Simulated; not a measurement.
NaMnAs: eigenvalues along the path

```yaml
crystal:
  lattice:
    - [4.20600, 0.00000, 0.00000]
    - [0.00000, 4.20600, 0.00000]
    - [0.00000, 0.00000, 7.07700]
  atoms:
    - { symbol: Na, position: [0.00000, 0.50000, 0.64000] }
    - { symbol: Na, position: [0.50000, 0.00000, 0.36000] }
    - { symbol: Mn, position: [0.00000, 0.00000, 0.00000] }
    - { symbol: Mn, position: [0.50000, 0.50000, 0.00000] }
    - { symbol: As, position: [0.00000, 0.50000, 0.21300] }
    - { symbol: As, position: [0.50000, 0.00000, 0.78700] }
```

Atoms are numbered in the order listed.

The cell is COD entry 1534140, as deposited and not checked against the literature; nothing was relaxed.

Runs of this kind can end on a higher state of the open shell or of the magnetic order, so this needn't be the ground state of the method.

Computed with an electronic-structure code, DFT, PBE, all-electron LAPW, scalar-relativistic.

Sampling and basis: a Γ-centred 7×7×5 k mesh, Fermi–Dirac smearing of 0.08 eV, basis error target 1 meV/atom, spin-polarised from start moments Mn3 4, Mn4 4 μB, ending with a cell moment of 7.62 μB.

Path points, in fractions of the reciprocal vectors: Γ (0.000, 0.000, 0.000), X (0.000, 0.500, 0.000), M (0.500, 0.500, 0.000), Z (0.000, 0.000, 0.500), R (0.000, 0.500, 0.500), A (0.500, 0.500, 0.500). Levels in eV from the Fermi level, spin up; bands 35 to 60, counted from the lowest band of the run. The gap is zero.

```
# k(1/Å) point b35 b36 b37 b38 b39 b40 b41 b42 b43 b44 b45 b46 b47 b48 b49 b50 b51 b52 b53 b54 b55 b56 b57 b58 b59 b60
0.000 Γ -11.52 -10.58 -4.97 -4.09 -3.71 -3.71 -3.11 -2.71 -2.71 -2.36 -2.18 -1.63 -1.18 -1.18 -0.93 0.41 0.57 1.29 1.29 2.57 3.13 4.32 5.04 5.04 5.90 7.22
0.093 - -11.50 -10.57 -4.94 -4.07 -3.74 -3.71 -3.10 -2.77 -2.72 -2.34 -2.18 -1.64 -1.30 -1.26 -0.83 0.41 0.42 1.28 1.41 2.67 3.27 4.46 4.84 5.07 5.89 7.42
0.187 - -11.44 -10.56 -4.87 -4.03 -3.83 -3.69 -3.05 -2.94 -2.77 -2.31 -2.17 -1.69 -1.58 -1.41 -0.66 0.11 0.37 1.26 1.64 2.80 3.75 4.45 4.78 5.17 5.88 7.67
0.280 - -11.35 -10.55 -4.75 -3.98 -3.95 -3.66 -3.20 -2.99 -2.83 -2.30 -2.17 -1.84 -1.76 -1.57 -0.46 -0.20 0.27 1.22 1.90 2.91 4.05 4.57 5.10 5.33 5.90 7.58
0.373 - -11.24 -10.53 -4.60 -4.07 -3.96 -3.61 -3.45 -2.92 -2.89 -2.30 -2.17 -2.03 -1.86 -1.72 -0.47 -0.25 0.09 1.16 2.19 3.02 3.86 5.13 5.39 5.53 6.00 7.16
0.467 - -11.10 -10.54 -4.51 -4.12 -4.09 -3.55 -3.55 -3.01 -2.78 -2.33 -2.18 -2.15 -1.98 -1.88 -0.67 -0.14 -0.03 1.07 2.51 3.14 3.81 4.95 5.76 5.83 5.94 6.78
0.560 - -10.96 -10.56 -4.54 -4.31 -3.99 -3.53 -3.48 -3.11 -2.65 -2.36 -2.22 -2.21 -2.11 -2.04 -0.77 -0.39 0.19 0.95 2.83 3.27 3.89 4.69 5.64 5.70 5.98 6.51
0.654 - -10.82 -10.62 -4.59 -4.49 -3.80 -3.54 -3.40 -3.21 -2.51 -2.38 -2.27 -2.24 -2.20 -2.20 -0.80 -0.59 0.41 0.79 3.13 3.35 4.04 4.44 5.38 5.44 6.13 6.33
0.747 X -10.71 -10.71 -4.58 -4.58 -3.63 -3.63 -3.31 -3.31 -2.36 -2.36 -2.35 -2.35 -2.23 -2.23 -0.73 -0.73 0.61 0.61 3.32 3.32 4.23 4.23 5.30 5.30 6.22 6.22
0.840 - -10.70 -10.70 -4.58 -4.58 -3.61 -3.61 -3.30 -3.30 -2.45 -2.45 -2.29 -2.29 -2.21 -2.21 -0.74 -0.74 0.45 0.45 3.52 3.52 4.13 4.13 5.14 5.14 6.43 6.43
0.934 - -10.66 -10.66 -4.61 -4.61 -3.55 -3.55 -3.27 -3.27 -2.55 -2.55 -2.31 -2.31 -2.12 -2.12 -0.77 -0.77 0.10 0.10 3.58 3.58 4.23 4.23 4.94 4.94 6.80 6.80
1.027 - -10.61 -10.61 -4.65 -4.65 -3.46 -3.46 -3.23 -3.23 -2.63 -2.63 -2.37 -2.37 -2.04 -2.04 -0.83 -0.83 -0.25 -0.25 3.19 3.19 4.28 4.28 5.31 5.31 7.09 7.09
1.120 - -10.55 -10.55 -4.72 -4.72 -3.32 -3.32 -3.17 -3.17 -2.68 -2.68 -2.45 -2.45 -1.99 -1.99 -0.96 -0.96 -0.50 -0.50 2.80 2.80 3.93 3.93 6.13 6.13 7.25 7.25
1.214 - -10.49 -10.49 -4.80 -4.80 -3.18 -3.18 -3.11 -3.11 -2.69 -2.69 -2.54 -2.54 -1.96 -1.96 -1.13 -1.13 -0.64 -0.64 2.51 2.51 3.52 3.52 6.91 6.91 7.46 7.46
1.307 - -10.43 -10.43 -4.87 -4.87 -3.09 -3.09 -3.04 -3.04 -2.72 -2.72 -2.51 -2.51 -1.94 -1.94 -1.34 -1.34 -0.74 -0.74 2.36 2.36 3.13 3.13 7.50 7.50 7.76 7.76
1.400 - -10.39 -10.39 -4.93 -4.93 -3.06 -3.06 -2.96 -2.96 -2.81 -2.81 -2.37 -2.37 -1.93 -1.93 -1.55 -1.55 -0.79 -0.79 2.36 2.36 2.80 2.80 7.89 7.89 8.10 8.10
1.494 M -10.38 -10.38 -4.95 -4.95 -3.05 -3.05 -2.89 -2.89 -2.88 -2.88 -2.28 -2.28 -1.91 -1.91 -1.67 -1.67 -0.81 -0.81 2.44 2.44 2.61 2.61 8.16 8.16 8.17 8.17
1.626 - -10.43 -10.38 -4.93 -4.89 -3.08 -3.07 -3.05 -2.85 -2.85 -2.75 -2.53 -2.32 -2.00 -1.91 -1.49 -1.40 -0.80 -0.76 2.25 2.49 2.77 3.04 7.58 7.67 8.06 8.31
1.758 - -10.57 -10.40 -4.86 -4.70 -3.36 -3.15 -3.04 -2.93 -2.76 -2.73 -2.65 -2.37 -2.07 -1.93 -1.16 -0.97 -0.78 -0.65 2.28 2.63 3.22 3.69 6.85 6.90 7.70 8.17
1.890 - -10.77 -10.43 -4.73 -4.39 -3.72 -3.28 -3.27 -3.01 -2.67 -2.63 -2.55 -2.32 -2.05 -1.95 -0.77 -0.75 -0.55 -0.54 2.57 2.87 3.92 4.41 6.20 6.24 6.83 6.98
2.022 - -10.99 -10.47 -4.57 -4.04 -4.00 -3.58 -3.40 -2.96 -2.78 -2.47 -2.30 -2.23 -1.97 -1.95 -0.72 -0.43 -0.32 -0.16 2.87 3.20 4.66 5.01 5.49 5.93 5.98 6.00
2.154 - -11.20 -10.51 -4.58 -4.13 -3.80 -3.56 -3.53 -2.91 -2.88 -2.34 -2.18 -1.99 -1.88 -1.85 -0.70 -0.25 0.14 0.17 2.75 3.64 4.33 4.97 5.01 5.43 6.06 6.33
2.286 - -11.37 -10.54 -4.77 -3.96 -3.95 -3.63 -3.14 -3.01 -2.80 -2.30 -2.17 -1.74 -1.69 -1.63 -0.72 0.00 0.34 0.67 2.23 3.43 3.96 4.26 4.97 5.22 5.76 7.16
2.418 - -11.48 -10.57 -4.92 -4.06 -3.78 -3.69 -3.08 -2.83 -2.73 -2.33 -2.18 -1.66 -1.39 -1.32 -0.81 0.33 0.41 1.10 1.64 2.80 3.37 4.58 4.74 5.00 5.88 7.63
2.550 Γ -11.52 -10.58 -4.97 -4.09 -3.71 -3.71 -3.11 -2.71 -2.71 -2.36 -2.18 -1.63 -1.18 -1.18 -0.93 0.41 0.57 1.29 1.29 2.57 3.13 4.32 5.04 5.04 5.90 7.22
2.606 - -11.51 -10.58 -4.96 -4.10 -3.71 -3.71 -3.11 -2.71 -2.71 -2.36 -2.17 -1.63 -1.17 -1.17 -0.93 0.20 0.80 1.28 1.28 2.57 3.14 4.30 5.07 5.07 5.84 7.27
2.661 - -11.50 -10.60 -4.93 -4.12 -3.71 -3.71 -3.11 -2.70 -2.70 -2.36 -2.15 -1.63 -1.17 -1.17 -0.93 -0.06 1.09 1.25 1.25 2.58 3.15 4.22 5.16 5.16 5.68 7.41
2.717 - -11.49 -10.62 -4.89 -4.16 -3.72 -3.72 -3.11 -2.70 -2.70 -2.35 -2.11 -1.63 -1.16 -1.16 -0.93 -0.31 1.21 1.21 1.39 2.60 3.18 4.11 5.30 5.30 5.46 7.64
2.772 - -11.47 -10.64 -4.83 -4.21 -3.72 -3.72 -3.11 -2.69 -2.69 -2.35 -2.05 -1.63 -1.15 -1.15 -0.93 -0.53 1.16 1.16 1.67 2.61 3.22 3.99 5.23 5.49 5.49 7.66
2.828 - -11.45 -10.67 -4.76 -4.27 -3.72 -3.72 -3.11 -2.69 -2.69 -2.35 -1.99 -1.63 -1.14 -1.14 -0.93 -0.72 1.11 1.11 1.94 2.63 3.27 3.86 5.01 5.71 5.71 7.41
2.883 - -11.44 -10.69 -4.68 -4.34 -3.73 -3.73 -3.11 -2.68 -2.68 -2.35 -1.93 -1.63 -1.13 -1.13 -0.93 -0.87 1.07 1.07 2.17 2.63 3.33 3.74 4.83 5.95 5.95 7.21
2.939 - -11.42 -10.71 -4.59 -4.42 -3.73 -3.73 -3.11 -2.68 -2.68 -2.35 -1.88 -1.63 -1.12 -1.12 -0.97 -0.93 1.04 1.04 2.34 2.62 3.40 3.62 4.72 6.18 6.18 7.08
2.994 Z -11.42 -10.71 -4.51 -4.50 -3.73 -3.73 -3.11 -2.68 -2.68 -2.35 -1.86 -1.63 -1.12 -1.12 -1.01 -0.93 1.03 1.03 2.41 2.60 3.46 3.56 4.67 6.30 6.30 7.04
3.087 - -11.40 -10.71 -4.50 -4.49 -3.75 -3.72 -3.10 -2.74 -2.69 -2.33 -1.87 -1.64 -1.24 -1.23 -0.97 -0.81 0.87 1.03 2.50 2.69 3.63 3.68 4.51 6.29 6.43 6.51
3.181 - -11.35 -10.69 -4.47 -4.45 -3.80 -3.70 -3.06 -2.91 -2.74 -2.32 -1.90 -1.69 -1.51 -1.39 -0.85 -0.61 0.56 1.03 2.61 2.82 4.09 4.11 4.21 5.92 6.26 6.70
3.274 - -11.26 -10.66 -4.47 -4.41 -3.84 -3.67 -3.13 -2.99 -2.81 -2.32 -1.95 -1.79 -1.76 -1.56 -0.68 -0.40 0.26 1.02 2.56 2.89 3.89 4.76 4.87 5.38 6.19 6.68
3.368 - -11.16 -10.63 -4.52 -4.41 -3.82 -3.62 -3.34 -2.90 -2.89 -2.34 -2.02 -2.01 -1.87 -1.72 -0.47 -0.18 0.05 0.99 2.31 2.86 3.78 4.97 5.42 5.76 6.07 6.41
3.461 - -11.03 -10.61 -4.62 -4.48 -3.74 -3.56 -3.46 -3.00 -2.78 -2.36 -2.16 -2.11 -1.99 -1.88 -0.25 -0.06 0.04 0.95 2.00 2.69 3.82 4.74 5.90 5.92 6.13 6.61
3.554 - -10.91 -10.61 -4.73 -4.61 -3.62 -3.49 -3.46 -3.11 -2.65 -2.38 -2.26 -2.21 -2.12 -2.04 -0.08 -0.07 0.26 0.88 1.76 2.40 3.94 4.61 5.78 5.90 6.16 7.05
3.648 - -10.79 -10.64 -4.80 -4.74 -3.50 -3.43 -3.41 -3.21 -2.51 -2.38 -2.31 -2.29 -2.23 -2.20 -0.05 0.03 0.45 0.77 1.68 2.08 4.12 4.48 5.69 5.74 6.37 6.96
3.741 R -10.70 -10.70 -4.81 -4.81 -3.44 -3.44 -3.31 -3.31 -2.36 -2.36 -2.35 -2.35 -2.30 -2.30 0.01 0.01 0.63 0.63 1.81 1.81 4.31 4.31 5.67 5.67 6.65 6.65
3.834 - -10.69 -10.69 -4.80 -4.80 -3.44 -3.44 -3.30 -3.30 -2.45 -2.45 -2.32 -2.32 -2.24 -2.24 -0.05 -0.05 0.48 0.48 1.95 1.95 4.46 4.46 5.37 5.37 6.86 6.86
3.928 - -10.65 -10.65 -4.78 -4.78 -3.45 -3.45 -3.27 -3.27 -2.55 -2.55 -2.34 -2.34 -2.15 -2.15 -0.27 -0.27 0.23 0.23 2.21 2.21 4.70 4.70 5.12 5.12 6.82 6.82
4.021 - -10.61 -10.61 -4.76 -4.76 -3.45 -3.45 -3.22 -3.22 -2.64 -2.64 -2.38 -2.38 -2.07 -2.07 -0.59 -0.59 0.02 0.02 2.47 2.47 4.40 4.40 5.67 5.67 6.50 6.50
4.114 - -10.54 -10.54 -4.75 -4.75 -3.41 -3.41 -3.16 -3.16 -2.70 -2.70 -2.44 -2.44 -2.02 -2.02 -0.90 -0.90 -0.20 -0.20 2.72 2.72 4.15 4.15 5.80 5.80 6.68 6.68
4.208 - -10.48 -10.48 -4.78 -4.78 -3.35 -3.35 -3.08 -3.08 -2.73 -2.73 -2.53 -2.53 -1.98 -1.98 -1.17 -1.17 -0.41 -0.41 2.99 2.99 4.04 4.04 5.40 5.40 6.51 6.51
4.301 - -10.43 -10.43 -4.82 -4.82 -3.28 -3.28 -2.98 -2.98 -2.72 -2.72 -2.62 -2.62 -1.96 -1.96 -1.44 -1.44 -0.58 -0.58 3.27 3.27 4.03 4.03 5.04 5.04 5.96 5.96
4.395 - -10.39 -10.39 -4.86 -4.86 -3.24 -3.24 -2.89 -2.89 -2.74 -2.74 -2.58 -2.58 -1.94 -1.94 -1.70 -1.70 -0.67 -0.67 3.55 3.55 4.01 4.01 4.88 4.88 5.45 5.45
4.488 A -10.37 -10.37 -4.88 -4.88 -3.23 -3.23 -2.85 -2.85 -2.78 -2.78 -2.50 -2.50 -1.91 -1.91 -1.85 -1.85 -0.70 -0.70 3.78 3.78 3.87 3.87 4.98 4.98 5.13 5.13
4.620 - -10.42 -10.39 -4.87 -4.81 -3.27 -3.24 -2.98 -2.82 -2.77 -2.74 -2.70 -2.48 -2.02 -1.91 -1.67 -1.50 -0.69 -0.59 3.21 3.84 3.85 4.18 4.55 5.15 5.48 5.80
4.752 - -10.54 -10.42 -4.85 -4.62 -3.46 -3.29 -3.19 -3.00 -2.74 -2.64 -2.62 -2.42 -2.08 -1.93 -1.40 -0.95 -0.68 -0.32 2.61 3.76 4.06 4.38 4.53 5.21 6.46 6.66
4.884 - -10.72 -10.47 -4.78 -4.31 -3.77 -3.43 -3.37 -3.05 -2.69 -2.61 -2.43 -2.30 -2.05 -1.95 -1.07 -0.66 -0.49 0.04 2.24 3.79 4.38 4.39 5.02 5.29 6.92 7.30
5.016 - -10.92 -10.53 -4.65 -4.04 -3.92 -3.66 -3.47 -3.01 -2.79 -2.46 -2.18 -2.15 -1.97 -1.95 -0.66 -0.64 -0.34 0.35 2.29 4.02 4.44 4.77 5.32 5.34 6.08 6.89
5.148 - -11.12 -10.60 -4.51 -4.25 -3.82 -3.57 -3.49 -2.93 -2.91 -2.34 -2.03 -1.88 -1.87 -1.85 -0.63 -0.48 -0.19 0.58 2.68 3.85 4.54 4.88 4.96 5.09 6.22 6.25
5.280 - -11.28 -10.66 -4.46 -4.39 -3.85 -3.65 -3.08 -3.01 -2.82 -2.30 -1.93 -1.74 -1.68 -1.53 -0.72 -0.67 0.32 0.77 2.93 3.32 4.05 4.39 4.43 5.59 6.17 6.39
5.412 - -11.38 -10.70 -4.49 -4.47 -3.77 -3.71 -3.08 -2.79 -2.72 -2.32 -1.88 -1.66 -1.37 -1.24 -0.93 -0.78 0.80 0.94 2.61 2.82 3.76 3.79 4.39 6.26 6.33 6.55
5.544 Z -11.42 -10.71 -4.51 -4.50 -3.73 -3.73 -3.11 -2.68 -2.68 -2.35 -1.86 -1.63 -1.12 -1.12 -1.01 -0.93 1.03 1.03 2.41 2.60 3.46 3.56 4.67 6.30 6.30 7.04
5.653 - -11.41 -10.70 -4.58 -4.41 -3.75 -3.72 -3.10 -2.74 -2.70 -2.33 -1.89 -1.64 -1.24 -1.23 -0.94 -0.81 0.88 1.04 2.42 2.71 3.56 3.76 4.56 6.18 6.23 6.69
5.762 - -11.36 -10.67 -4.62 -4.31 -3.80 -3.70 -3.06 -2.91 -2.74 -2.32 -1.94 -1.69 -1.52 -1.40 -0.76 -0.62 0.61 1.06 2.35 2.87 3.97 4.26 4.38 5.81 5.96 6.77
5.870 - -11.29 -10.62 -4.62 -4.23 -3.85 -3.67 -3.15 -2.99 -2.82 -2.32 -2.01 -1.81 -1.76 -1.56 -0.62 -0.42 0.42 1.08 2.12 2.97 4.22 4.64 4.91 5.43 5.79 6.96
5.979 - -11.20 -10.58 -4.59 -4.23 -3.87 -3.62 -3.39 -2.91 -2.89 -2.33 -2.08 -2.02 -1.86 -1.72 -0.61 -0.22 0.32 1.08 1.94 3.05 4.21 4.76 5.56 5.63 5.71 6.91
6.087 - -11.08 -10.56 -4.56 -4.29 -3.90 -3.56 -3.52 -3.01 -2.78 -2.34 -2.17 -2.14 -1.99 -1.88 -0.69 -0.01 0.08 1.03 2.08 3.13 4.21 4.55 5.65 5.75 6.33 6.67
6.196 - -10.95 -10.57 -4.57 -4.38 -3.91 -3.52 -3.49 -3.11 -2.65 -2.37 -2.23 -2.20 -2.11 -2.04 -0.76 -0.27 0.20 0.94 2.52 3.23 4.15 4.44 5.52 5.90 6.18 6.45
6.305 - -10.82 -10.62 -4.60 -4.50 -3.79 -3.53 -3.40 -3.21 -2.51 -2.38 -2.27 -2.24 -2.20 -2.20 -0.78 -0.56 0.41 0.79 3.03 3.32 4.10 4.38 5.36 5.61 6.09 6.31
6.413 X -10.71 -10.71 -4.58 -4.58 -3.63 -3.63 -3.31 -3.31 -2.36 -2.36 -2.35 -2.35 -2.23 -2.23 -0.73 -0.73 0.61 0.61 3.32 3.32 4.23 4.23 5.30 5.30 6.22 6.22
```

The run behind this (6 atoms in its input) took 2.7 min of wall time on 2 threads (processor not recorded). The program was a development build.
